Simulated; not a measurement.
# NbAs2: how settings move the results

An exercise on one series of results from a longer session: the logs are not shown, and one member is left open.

Computed with an electronic-structure code (DFT PBEsol, scalar-relativistic, plane waves, PAW for the base; runs at other levels say so in their headings and inputs, unless a step's input says otherwise).

2 further runs of the same task are left out: 1 that didn't finish, 1 set aside as unsound or not needed. Runs told in other sessions of the task aren't counted.

**The starting structure**

The structure is monoclinic, space group C2/m (No. 12). The conventional cell has a = 9.368 Å, b = 3.396 Å, c = 7.799 Å, α = 90.00°, β = 119.42°, γ = 90.00°. Nb (site symmetry m) has 8 As at 2.66 to 2.74 Å and 1 Nb at 3.04 Å in its first shell of neighbours. As (site symmetry m) has 5 Nb at 2.70 to 2.74 Å in its first shell of neighbours. As (site symmetry m) is surrounded by 1 As at 2.44 Å and 3 Nb at 2.66 to 2.67 Å.

As a file:

```cif
data_structure
_symmetry_space_group_name_H-M 'P 1'
_symmetry_Int_Tables_number 1
_cell_length_a 4.9823
_cell_length_b 4.9823
_cell_length_c 7.7990
_cell_angle_alpha 117.503
_cell_angle_beta 117.503
_cell_angle_gamma 39.852
_cell_volume 108.06
loop_
_atom_site_label
_atom_site_type_symbol
_atom_site_fract_x
_atom_site_fract_y
_atom_site_fract_z
_atom_site_occupancy
Nb1 Nb 0.15740 0.15740 0.19650 1
Nb2 Nb 0.84260 0.84260 0.80350 1
As1 As 0.40590 0.40590 0.10840 1
As2 As 0.59410 0.59410 0.89160 1
As3 As 0.86000 0.86000 0.47200 1
As4 As 0.14000 0.14000 0.52800 1
```

Source of the structure: the Crystallography Open Database. It is taken as it stands there.

**The base input**

The input, input.yaml:

```yaml
crystal:
  lattice:
    - [4.684, -1.698, 0.0]
    - [4.684, 1.698, 0.0]
    - [-3.83093, 0.0, 6.79326]
  atoms:
    - { symbol: Nb, position: [0.1574, 0.1574, 0.1965] }
    - { symbol: Nb, position: [0.8426, 0.8426, 0.8035] }
    - { symbol: As, position: [0.4059, 0.4059, 0.1084] }
    - { symbol: As, position: [0.5941, 0.5941, 0.8916] }
    - { symbol: As, position: [0.86, 0.86, 0.472] }
    - { symbol: As, position: [0.14, 0.14, 0.528] }
basis:
  ecutwfc: 420
kpoints:
  mp_grid: { grid: [12, 12, 6] }
hamiltonian:
  xc: pbesol
scf:
  occupations: { method: gaussian, width: 0.1 }
output:
  forces: true
  stress: true
  eigenvalues: true
  populations: true
```

It was run beforehand and gave: -4707.7561 eV/atom at zero smearing, pressure -2.37 GPa, largest force 0.201 eV/Å, no gap on the mesh, in 7 SCF cycles and 40 s.

The first run:

The input, input.yaml:

```yaml
crystal:
  lattice:
    - [4.684, -1.698, 0.0]
    - [4.684, 1.698, 0.0]
    - [-3.83093, 0.0, 6.79326]
  atoms:
    - { symbol: Nb, position: [0.1574, 0.1574, 0.1965] }
    - { symbol: Nb, position: [0.8426, 0.8426, 0.8035] }
    - { symbol: As, position: [0.4059, 0.4059, 0.1084] }
    - { symbol: As, position: [0.5941, 0.5941, 0.8916] }
    - { symbol: As, position: [0.86, 0.86, 0.472] }
    - { symbol: As, position: [0.14, 0.14, 0.528] }
basis:
  ecutwfc: 420
kpoints:
  mp_grid: { grid: [12, 12, 6] }
hamiltonian:
  xc: lda
scf:
  occupations: { method: gaussian, width: 0.1 }
output:
  forces: true
  stress: true
  eigenvalues: true
  write_density: true
  write_potential: true
  elf: true
  volumetric_format: npy
relax:
  adjacent_minimum: "off"
  f_tol: 0.01
  max_steps: 60
  cell: { stress_tol: 0.05 }
```

Command:

```console
dft run input.yaml --threads 1 --pin off --max-ram 2560MiB --backend cpu --events-out ev --progress --plain --runs-dir out
```

Steps of the session up to this table: Relaxation, functional: LDA; Relaxation, functional: PBEsol; Relaxing with functional PBE; Relaxation, functional: r2SCAN.

One table of the session follows, with a row left open; its other results are not shown here.

It belongs to the step «What the functional of a full relaxation changes». 

```
functional  a (Å)  b (Å)  c (Å)  volume (Å³/atom)
       LDA  9.275  3.343  7.722             17.39
    PBEsol  9.333  3.361  7.773             17.71
       PBE  9.435  3.411  7.868             18.38
    r2SCAN      ?      ?      ?                 ?
```

**Question.** Estimate the row for r2SCAN.

The run gave: a (Å): 9.374; b (Å): 3.416; c (Å): 7.841; volume (Å³/atom): 18.22. In the column «a (Å)» it lies between PBEsol (9.333) and PBE (9.435).

Caveats from the session: The reported cell holds thermal expansion and zero-point motion, which these runs lack, so a slightly small volume is expected.

Wall times with 6 atoms in the input, where recorded: PBEsol single point, 74 s; PBE cell relaxation, 4 min; PBEsol cell relaxation, 4.2 min; LDA cell relaxation, 4.4 min; r2SCAN cell relaxation, 7.3 min. They ran on one thread of Intel Xeon 6975P-C (Granite Rapids) or Intel Xeon Platinum 8375C (Ice Lake). Each time covers all that its run computed. The hosts were shared with other jobs. The program was a development build.
